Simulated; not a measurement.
# CdSe (F-43m): further runs

One crystal, CdSe, is run at these levels: revPBE+D3(BJ)-ATM, LDA, HSE06; tasks: elastic constants, electric field gradients, band structure.

Everything below comes from runs of the program. Logs are shortened: lines on timing, memory, paths and dates and some standing lists are left out, and cuts for length are marked.

### 1 The crystal as given

The structure is cubic, space group F-43m (No. 216). The conventional cell has a = 6.141 Å, b = 6.141 Å, c = 6.141 Å, α = 90.00°, β = 90.00°, γ = 90.00°. Cd (site symmetry -43m) has 4 Se at 2.66 Å as nearest neighbours. Around Se (site symmetry -43m) lie 4 Cd at 2.66 Å.

Measurements of this composition are mostly on another form, of space group No. 186.

### 2 Elastic constants, revPBE+D3(BJ)-ATM

File input.yaml:

```yaml
crystal:
  lattice: { a: 6.1405424, b: 6.1405424, c: 6.1405424, alpha: 90.0, beta: 90.0, gamma: 90.0 }
  space_group: 216
  reduce_to_primitive: true
  atoms:
    - { symbol: Cd, wyckoff: "4a", position: [0.0, 0.0, 0.0] }
    - { symbol: Se, wyckoff: "4d", position: [0.25, 0.25, 0.75] }
hamiltonian:
  xc: revpbe
  pseudopotentials: { kind: paw, core: large }
  dispersion: d3bjatm
kpoints:
  mp_grid: { grid: [6, 6, 6] }
scf:
  occupations: { method: fixed }
output:
  forces: true
  stress: true
elastic:
  mode: relaxed_ion
  stencil: two_point
```

Potentials or basis: built-in PAW large core.

Started as:

```sh
> dft run input.yaml --threads 1 --pin off --max-ram 2560MiB --backend cpu --events-out ev --progress --plain --runs-dir out
```

Standard output:

```text
Warning: RAYON_NUM_THREADS=1 ignored (pool sized by the plan → 1); use --threads N
crystal.space_group: 216 is read as F-43m: the typed cell holds Cd4Se4 (Cd 4a, Se 4d). Least distances (Å): Cd–Cd 4.342, Cd–Se 2.659, Se–Se 4.342
crystal.space_group generates its sites in this order, which a site index counts, at these fractional coordinates of the primitive cell where crystal.reduce_to_primitive is true, and else of the cell that is read (crystal.supercell repeats the list replica by replica, and crystal.defects acts on that): 0: Cd [0.000000, 0.000000, 0.000000]; 1: Se [0.750000, 0.750000, 0.750000];
Engine: dft, x86_64-unknown-linux-gnu
Pseudopotentials: kind: paw
Pseudopotential: Cd, paw, valence charge 20, recommended cutoff 420 eV (normal), Cd.paw
Pseudopotential: Se, paw, valence charge 6, recommended cutoff 420 eV (normal), Se.paw#standard-large-core
Functional definition: revPBE
  parameter kappa = 1.245
  parameter beta = 0.06672455060314922
  exchange = pbe_x(kappa = kappa, mu = beta*pi^2/3)
  correlation = pbe_c(beta = beta)
Crystal: 2 atoms, lattice volume = 57.884 Å³
Basis set: ecut = 420 eV, 1139 PW (Γ), exchange–correlation on 60×60×60 points (8 copies of the dense FFT grid, shifted against one another)
Bands: 17, of which v1, the nominal top of the filled ones, is band 13 counted from 1 (12 counted from 0)
Symmetry: 24 space group operations
Space group: F-43m (ITA 216), of the structure as read, at distance tolerance 3.9e-5 Å
k-points: 16 of 216 (time reversal used)
Non-local potential: Cd, projectors of the file, l = 0: 3, l = 1: 2, l = 2: 2, l = 3: 1
Non-local potential: Se, projectors of the file, l = 0: 2, l = 1: 2, l = 2: 2
PAW form: soft (Blöchl's): semilocal exchange-correlation on the pseudo side does not see the compensation charge
PAW frozen core: Cd, regenerated for the run's functional, and the local potential with it (the file was generated under x = pbe(κ = 0.804, μ = 0.2195149727645171), c = pbe(β = 0.06672455060314922))
PAW frozen core: Se, regenerated for the run's functional, and the local potential with it (the file was generated under x = pbe(κ = 0.804, μ = 0.2195149727645171), c = pbe(β = 0.06672455060314922))
PAW one-centre angular grid: Cd, 590 points (default); XC on 64 Gauss nodes
PAW one-centre angular grid: Se, 110 points (default); XC on 64 Gauss nodes
Initial density: superposition of atomic densities (chi_scale 0.1, normalization cell, long waves kept (reshape's long-wave potential 0.00 eV rms))
Initial wavefunctions: pseudopotential atomic-orbital guess
Functional: x = revpbe(κ = 1.245, μ = 0.2195149727645171), c = pbe(β = 0.06672455060314922)
SCF iter   1: F=—  HF=-10845.334120 eV  |F-HF|=—  |Δ(HF+E_count)|=         —  Δρ=2.64e-2  dr2=3.01e-1  ethr=3.10e-3  ⟨swp⟩=5.0  Hψ=1177  notcnv=0  defer=27
preconditioner: auto → none  [insulator: Δε(μ)=0.770 eV  Ē_g=12.326 eV  n_scr=14 (ndim 8)  ℏωp=20.7 eV  f_vac=0.086  ε∞_Penn≈3.8]
SCF iter   2: F=—  HF=-10845.273784 eV  |F-HF|=—  |Δ(HF+E_count)|=   6.03e-2  Δρ=1.05e-2  dr2=3.73e-2  ethr=1.16e-3  ⟨swp⟩=2.0  Hψ=565  notcnv=0  defer=27
SCF iter   3: F=—  HF=-10845.274892 eV  |F-HF|=—  |Δ(HF+E_count)|=   1.11e-3  Δρ=4.55e-3  dr2=7.73e-3  ethr=1.43e-4  ⟨swp⟩=2.1  Hψ=439  notcnv=0  defer=27
SCF iter   4: F=—  HF=-10845.275333 eV  |F-HF|=—  |Δ(HF+E_count)|=   4.41e-4  Δρ=1.12e-3  dr2=9.82e-4  ethr=2.97e-5  ⟨swp⟩=3.0  Hψ=459  notcnv=0  defer=29
SCF iter   5: F=—  HF=-10845.275095 eV  |F-HF|=—  |Δ(HF+E_count)|=   2.39e-4  Δρ=2.21e-4  dr2=1.16e-5  ethr=3.78e-6  ⟨swp⟩=2.1  Hψ=565  notcnv=0  defer=28
SCF iter   6: F=—  HF=-10845.275132 eV  |F-HF|=—  |Δ(HF+E_count)|=   3.75e-5  Δρ=3.02e-5  dr2=3.29e-7  ethr=4.45e-8  ⟨swp⟩=2.9  Hψ=557  notcnv=0  defer=23
SCF iter   7: F=—  HF=-10845.275130 eV  |F-HF|=—  |Δ(HF+E_count)|=   2.12e-6  Δρ=4.68e-6  dr2=8.48e-9  ethr=1.26e-9  ⟨swp⟩=2.6  Hψ=502  notcnv=0  defer=1
SCF iter   8: F=—  HF=-10845.275130 eV  |F-HF|=—  |Δ(HF+E_count)|=   2.69e-8  Δρ=5.88e-7  dr2=1.60e-10  ethr=3.26e-11  ⟨swp⟩=2.7  Hψ=452  notcnv=0  defer=2
SCF iter   9: F=—  HF=-10845.275130 eV  |F-HF|=—  |Δ(HF+E_count)|=  3.91e-10  Δρ=1.35e-7  dr2=6.27e-12  ethr=6.15e-13 (applied; sched 1.00e-12)  ⟨swp⟩=2.8  Hψ=447  notcnv=0  defer=2
SCF iter  10: F=-10845.275130 eV  HF=-10845.275130 eV  |F-HF|=0.00e0  |Δ(HF+E_count)|=  5.46e-12  Δρ=1.48e-8  dr2=5.90e-14  ethr=1.00e-12  ⟨swp⟩=7.5  Hψ=1679  notcnv=0
SCF 1 converged in 10 iterations: F = -10845.275130 eV  dr2 = 5.90e-14
Crystal: 2 atoms, lattice volume = 57.768 Å³
Symmetry: 8 space group operations
k-points: 30 of 216 (time reversal used)
[... 82 lines left out ...]
SCF iter   3: F=—  HF=-10845.275118 eV  |F-HF|=—  |Δ(HF+E_count)|=   1.88e-9  Δρ=1.15e-5  dr2=3.22e-8  ethr=1.68e-9  ⟨swp⟩=2.4  Hψ=1127  notcnv=0  defer=89
SCF iter   4: F=—  HF=-10845.275118 eV  |F-HF|=—  |Δ(HF+E_count)|=   8.37e-9  Δρ=1.58e-6  dr2=7.70e-10  ethr=1.24e-10  ⟨swp⟩=2.1  Hψ=1189  notcnv=0  defer=89
SCF iter   5: F=—  HF=-10845.275118 eV  |F-HF|=—  |Δ(HF+E_count)|=  4.51e-10  Δρ=1.47e-7  dr2=2.17e-11  ethr=2.96e-12  ⟨swp⟩=2.1  Hψ=1200  notcnv=0  defer=89
SCF iter   6: F=—  HF=-10845.275118 eV  |F-HF|=—  |Δ(HF+E_count)|=    0.00e0  Δρ=5.49e-8  dr2=1.08e-12  ethr=8.36e-14 (applied; sched 1.00e-12)  ⟨swp⟩=2.8  Hψ=1333  notcnv=0  defer=89
SCF iter   7: F=—  HF=-10845.275118 eV  |F-HF|=—  |Δ(HF+E_count)|=    0.00e0  Δρ=2.97e-8  dr2=5.31e-13  ethr=1.00e-12  ⟨swp⟩=6.0  Hψ=3209  notcnv=0
SCF iter   8: F=-10845.275118 eV  HF=-10845.275118 eV  |F-HF|=3.64e-12  |Δ(HF+E_count)|=  3.64e-12  Δρ=5.14e-9  dr2=8.38e-15  ethr=1.00e-12  ⟨swp⟩=3.0  Hψ=3109  notcnv=0
SCF 9 converged in 8 iterations: F = -10845.275118 eV  dr2 = 8.38e-15
relax step   2: F+E_penalty+E_count = -10845.27511800 eV  Δ(F+E_penalty+E_count) = -1.698e-5 eV  max|allowed force component| = 4.049e-6 eV/Å  Δτ_max = 0.0014 Å  (8 SCF iters, accepted)
iter 1 solved again at ethr=1.00e-12 eV; its pass at ethr=3.10e-3 eV (dr2=1.15e-11 eV) is discarded
SCF iter   1: F=—  HF=-10845.275120 eV  |F-HF|=—  |Δ(HF+E_count)|=         —  Δρ=2.13e-7  dr2=1.25e-11  ethr=1.00e-12  ⟨swp⟩=2.0  Hψ=3953  notcnv=0  defer=3
SCF iter   2: F=—  HF=-10845.275118 eV  |F-HF|=—  |Δ(HF+E_count)|=   2.01e-6  Δρ=1.31e-7  dr2=1.08e-11  ethr=4.82e-14 (applied; sched 1.00e-12)  ⟨swp⟩=4.0  Hψ=1892  notcnv=0  defer=3
SCF iter   3: F=—  HF=-10845.275118 eV  |F-HF|=—  |Δ(HF+E_count)|=    0.00e0  Δρ=7.65e-8  dr2=2.36e-12  ethr=4.14e-14 (applied; sched 1.00e-12)  ⟨swp⟩=1.6  Hψ=829  notcnv=0  defer=3
SCF iter   4: F=—  HF=-10845.275118 eV  |F-HF|=—  |Δ(HF+E_count)|=  1.82e-12  Δρ=4.81e-8  dr2=6.32e-13  ethr=9.08e-15 (applied; sched 1.00e-12)  ⟨swp⟩=1.8  Hψ=898  notcnv=0  defer=3
SCF iter   5: F=—  HF=-10845.275118 eV  |F-HF|=—  |Δ(HF+E_count)|=  1.82e-12  Δρ=3.48e-8  dr2=3.45e-13  ethr=2.43e-15 (applied; sched 1.00e-12)  ⟨swp⟩=1.3  Hψ=802  notcnv=0  defer=3
SCF iter   6: F=-10845.275118 eV  HF=-10845.275118 eV  |F-HF|=3.64e-12  |Δ(HF+E_count)|=  3.64e-12  Δρ=1.78e-8  dr2=8.18e-14  ethr=1.00e-12  ⟨swp⟩=3.6  Hψ=3096  notcnv=0
SCF 10 converged in 6 iterations: F = -10845.275118 eV  dr2 = 8.18e-14
SCF converged after 10 iterations
Free energy (F): -10845.275130 eV
Harris-Foulkes:  -10845.275130 eV  (|F-HF|=0.00e0)
Internal energy: -10845.275130 eV  (E = F + TS)
E sigma→0 (E₀):  -10845.275130 eV
Fermi energy:    6.196573 eV
--- Per-component energies (eV) ---
  E_band       = -529.690615
  E_kinetic    = 606.039405
  E_local      = -4231.213637  (includes V_loc(G=0)·N_el)
  E_nonlocal   = 85.311866
  E_hartree    = 1930.900551
  E_xc         = -368.056364
  E_vxc        = -303.436372  (∫ρ·V_xc dr)
  E_paw        = -6297.483912  (= ΣΔE_a)
  E_vpaw       = -548.192983  (= ΣTr[D̂ρ^β])
  E_aug_tail   = 0.000013  (compensation charges beyond the density's cutoff)
  E_ewald      = -2569.505247
  E_disp       = -1.149209  (pairwise vdW)
  E_core_change = -0.118596  (= ΣΔE_core)
  E_smearing   = -0.000000  (= −TS)
  E_closure    = 0.000000  (closes the sum)
  Σ components = -10845.275130   (vs F -10845.275130, Δ=0.00e0)
--- Forces (eV/Å), atoms counted from 1 ---
  atom   1  Cd    -0.00000000     0.00000000    -0.00000000
  atom   2  Se     0.00000000    -0.00000000     0.00000000
  max |Σ_I F_I| component: 4.86e-17 eV/Å
--- Stress (GPa, compression-positive) ---
       -1.021283      -0.000000      -0.000000
       -0.000000      -1.021283       0.000000
       -0.000000       0.000000      -1.021283
  P = ⅓ Tr σ = -1.0213 GPa (-10.213 kbar)
--- Band table (eV; the first three rows and the last of 16) ---
  k-point 0: bands = ["-95.3890", "-56.4596", "-56.4596", "-56.4596", "-6.1969", "-1.6482", "-1.6482", "-1.6482", "-1.3049", "-1.3049", "6.1966", "6.1966", "6.1966", "6.8848", "12.1908", "12.1908", "12.1908"]
  k-point 1: bands = ["-95.3890", "-56.4597", "-56.4596", "-56.4596", "-6.1117", "-1.6217", "-1.6217", "-1.5618", "-1.3055", "-1.3055", "4.5731", "6.0003", "6.0003", "8.1482", "11.9688", "12.5015", "12.5015"]
  k-point 2: bands = ["-95.3890", "-56.4598", "-56.4596", "-56.4596", "-5.9390", "-1.5775", "-1.5775", "-1.2955", "-1.2955", "-1.2776", "2.8339", "5.6515", "5.6515", "8.6644", "12.7528", "12.7528", "12.8108"]
  k-point 15: bands = ["-95.3890", "-56.4598", "-56.4598", "-56.4597", "-5.7440", "-1.4726", "-1.4580", "-1.3615", "-1.2790", "-0.8782", "2.3507", "4.1864", "4.2122", "10.7069", "10.7999", "13.7918", "14.3282"]
--- Elastic constants: 2 strain directions × 2 members + reference (group order 24) ---
  dense FFT box of the reference and of every strained cell: 30×30×30
  strains applied: 11, 23; error gains: componentwise 1.00 (the most a stress slope's error grows in a printed constant), spectral 1.73 (1 for all six strains in a standard setting)
  pairwise dispersion correction: d3bjatm (s6 = 1.0, s8 = 2.355, s9 = 1.0, a1 = 0.5238, a2_bohr = 3.5016), with the weights of each atom's references fixed at the reference crystal's, and the forces and stress that the weights' published response gives there kept as a pressure on the atom's counted neighbours (hamiltonian.dispersion)
  C = ∂σ_k/∂η_j (tension-positive GPa; Voigt order 11 22 33 23 13 12):
        55.203     40.797     40.797     -0.000      0.000      0.000
        40.797     55.203     40.797     -0.000      0.000      0.000
        40.797     40.797     55.203     -0.000      0.000      0.000
         0.000      0.000     -0.000     19.739      0.000     -0.000
         0.000     -0.000      0.000      0.000     19.739     -0.000
        -0.000      0.000     -0.000     -0.000     -0.000     19.739
  reference stress σ⁰ (GPa):      1.021      1.021      1.021     -0.000      0.000      0.000
  C* (energy form; C + prestress term) asymmetry max|C*_kj − C*_jk| = 1.421e-14 GPa — a small one proves nothing (zero by symmetry where the batch's group is 432, −43m or m−3m); a large one is finite-difference/SCF noise where every solve meets its electron count
  moduli (Voigt/Reuss/Hill, GPa): K = 45.60/45.60/45.60   G = 14.72/11.64/13.18   E = 36.07   ν = 0.368
  mechanically stable: yes (min eigenvalue of sym C = 14.41 GPa)
  strain η (Voigt 11):  stress-route row diagonal C_11 = 55.20 GPa, energy-path curvature d²(F+E_count+ΔE)/dδ²/Ω₀ = 55.27 GPa
         δ    σ_11 (GPa)             F (eV)   n_scf  n_hpsi   n_pw
    -2.000e-3       0.9107      -10845.2758333       8   10536   1158   relax 0 steps, max|allowed force component| 1.60e-16 eV/Å
     2.000e-3       1.1315      -10845.2743513       5    7912   1158   relax 0 steps, max|allowed force component| 1.80e-16 eV/Å
  strain η (Voigt 23):  stress-route row diagonal C_44 = 19.74 GPa, energy-path curvature d²(F+E_count+ΔE)/dδ²/Ω₀ = 19.27 GPa
         δ    σ_23 (GPa)             F (eV)   n_scf  n_hpsi   n_pw
    -2.000e-3      -0.0395      -10845.2751180       6   11916   1158   relax 3 steps, max|allowed force component| 1.30e-7 eV/Å
     2.000e-3       0.0395      -10845.2751180       6   11876   1158   relax 2 steps, max|allowed force component| 4.05e-6 eV/Å
```

It took 21 s on 1 thread of AMD EPYC 7B13 (Zen 3), shared host; peak memory 0.43 GiB.

Results:

```yaml
Free_energy: -10845.2751 eV
Pressure: -1.0 GPa
Band_gap_on_the_k_mesh: 0.69 eV, direct
Elastic_constants_C11_C12_C44: 55, 41, 20 GPa
Voigt_bulk_modulus: 46 GPa
```

Levels at points of the mesh, in eV from the valence-band top:
```csv
k point,band 11,band 12,band 13,band 14,band 15,band 16
"(0.00, 0.00, 0.00)",0.00,0.00,0.00,0.69,5.99,5.99
"(0.00, 0.00, -0.50)",-4.18,-0.70,-0.70,2.46,6.51,6.51
"(0.00, -0.50, -0.50)",-3.92,-1.74,-1.74,3.34,3.81,9.11
```

Elastic tensor in Voigt notation (GPa, in the Cartesian axes of the cell as first typed):
```
55 41 41  0  0  0
41 55 41  0  0  0
41 41 55  0  0  0
 0  0  0 20  0  0
 0  0  0  0 20  0
 0  0  0  0  0 20
```

Caveat: this set keeps more shells in the core, which shifts pressures and gaps; the PAW data sets come from PBE, with cores solved anew for the run's functional, which leaves a small shift of forces and pressure.

[end of part 1 of 2]
